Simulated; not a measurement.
Ag3SI: levels and charges under dearer methods

A database entry relaxed whole under PBEsol at zero pressure (Pm-3m, No. 221):

```
Ag S I
1.0
     4.86939    0.00000    0.00000
     0.00000    4.86939    0.00000
     0.00000    0.00000    4.86939
Ag S I
3 1 1
Direct
  0.50000 0.50000 0.00000
  0.00000 0.50000 0.50000
  0.50000 0.00000 0.50000
  0.50000 0.50000 0.50000
  0.00000 0.00000 0.00000
```

Its volume is 23.09 Å³ an atom, -1.3 % against the entry's 23.39, a cell as deposited in COD (1981).

Single points on this cell with plane-wave PAW DFT (hybrids 420 eV; fermi-dirac occupations of width 0.020 eV; no moments): HSE06 on a 6×6×6 Γ-centred mesh; PBE0 on a 6×6×6 Γ-centred mesh. A PBEsol run on the same cell placed the band edges, to judge whether these meshes hold them.

Question: How do gap, pressure and charges move from level to level?

Answer: The runs give:

| level | gap (eV), or kind | pressure (GPa) | Bader charge of Ag (e) | Bader charge of S (e) | Bader charge of I (e) |
| --- | --- | --- | --- | --- | --- |
| HSE06 | 1.83 | 4.1 | +0.42 | -0.73 | -0.53 |
| PBE0 | 2.48 | 4.0 | +0.42 | -0.74 | -0.53 |

PBE0 keeps its exact exchange at long range, where HSE06 screens it, and its gap is wider by 0.66 eV on their common mesh. Under PBEsol spin-orbit coupling moves the gap by -0.18 eV, which both lack.

Caveats: the relaxation kept the start's symmetry; HSE06 is read on its mesh and at the zone's corners, PBE0 on its mesh alone; hybrid pressures are good to a few tenths of a GPa; pressure is positive in compression.

Run times: 5 timed runs behind this (inputs of 5 atoms) took 16 s to 7.6 min of wall time each (median 2.5 min), on 2 threads of Arm Neoverse V1. Launch command: `dft run input.yaml --threads 2 --pin off --max-ram 5632MiB --backend cpu --events-out ev --progress --plain --runs-dir out`. The hosts were shared, so the times are rough. The program was a development build.
